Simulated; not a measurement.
EuF2:

```
Eu F
1.0
     0.00000    2.89800    2.89800
     2.89800    0.00000    2.89800
     2.89800    2.89800    0.00000
Eu F
1 2
Direct
  0.00000 0.00000 0.00000
  0.75000 0.75000 0.75000
  0.25000 0.25000 0.25000
```

Base run:

```yaml
Program: an electronic-structure code
Functional: PBEsol
Potentials_or_basis: built-in PAW
Cutoff: 420 eV
Density_cutoff: 1680 eV
k_mesh: 8 × 8 × 8
Occupations: fermi-dirac, width 0.05 eV
Spin: collinear spin, ferromagnetic start
Starting_moments: "[7.0, 0.0, 0.0] μB"
Hubbard_terms: Eu f U = 2 eV
```

Its results: band gap on the k mesh 0.42 eV, indirect (least direct gap 0.53 eV); pressure -0.7 GPa; net moment 7.00 μB per cell; site moments Eu +6.75; F -0.00 μB.

Q: The run is repeated on the same cell with these changes: hubbard terms from Eu f U = 2 eV to Eu f U = 1 eV. What comes out?

A: Band gap on the k mesh none (metal or under the smearing width); pressure -1.0 GPa; net moment 7.00 μB per cell; site moments Eu +6.74; F -0.00 μB.

Caveats: the magnetic or orbital state may not be the lowest; spin-orbit coupling is left out, which moves the levels of the heavy elements; a cell with one magnetic atom can't hold antiferromagnetic order, which such compounds often take; the PAW data sets come from PBE, with cores solved anew for the run's functional, which leaves a small shift of forces and pressure.

Not every run made on this cell is shown here.

Run times: of two timed runs behind this (PBEsol+U band structure; inputs of 3 atoms), the shorter took 5.5 s of wall time and the longer 7.7 s, on 2 threads of Intel Xeon Platinum 8488C (Sapphire Rapids). Launch command: `dft run input.yaml --threads 2 --pin off --max-ram 5632MiB --backend cpu --events-out ev --progress --plain --runs-dir out`. The hosts were shared, and the program was a development build.
